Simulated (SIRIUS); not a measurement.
Crystal: SiF4.

```
Si F
1.0
    -2.67526    2.67036    2.71876
     2.70237   -2.65545    2.73097
     2.67801    2.65820   -2.70385
Si F
1 4
Direct
  0.01900 0.00634 0.97946
  0.32750 0.34149 0.32796
  0.64654 0.99518 0.99543
  0.99511 0.94608 0.63028
  0.01185 0.71091 0.06687
```

The cell isn't the ideal one: all atoms moved at random.

Program: SIRIUS 7.12.0. Alike in all runs: task single point; potentials or basis PseudoDojo 0.4.1 PBE standard (scalar relativistic); no spin polarisation; cell all atoms moved at random; k mesh 3 × 3 × 3; cutoff (eV) 1152; smearing fermi-dirac 0.05 eV; the mesh is coarse, so values aren't converged.

Task: Order these runs on this cell by their band gap on the k mesh, lowest first.
A. level BLYP; libxc names ["XC_GGA_X_B88", "XC_GGA_C_LYP"]
B. level revPBE; libxc names ["XC_GGA_X_PBE_R", "XC_GGA_C_PBE"]
C. level LDA; libxc names ["XC_LDA_X", "XC_LDA_C_PW"]
D. level B97-D; libxc names ["XC_GGA_XC_B97_D"]

Result: C (6.50 eV), A (6.84 eV), B (7.03 eV), D (7.27 eV).

Caveats: all runs use coarse meshes; an odd mesh through Γ misses points on the zone boundary, where band edges often lie.

Runs at the PBE level aren't shown here.

Wall times with 5 atoms in the input: LDA single point, 38 s; B97-D single point, 39 s; BLYP single point, 39 s; revPBE single point, 40 s. They ran on 4 threads of Intel Xeon Platinum 8175M (Skylake/Cascade Lake). Each time covers all that its run computed. The hosts were shared, so the times are rough.
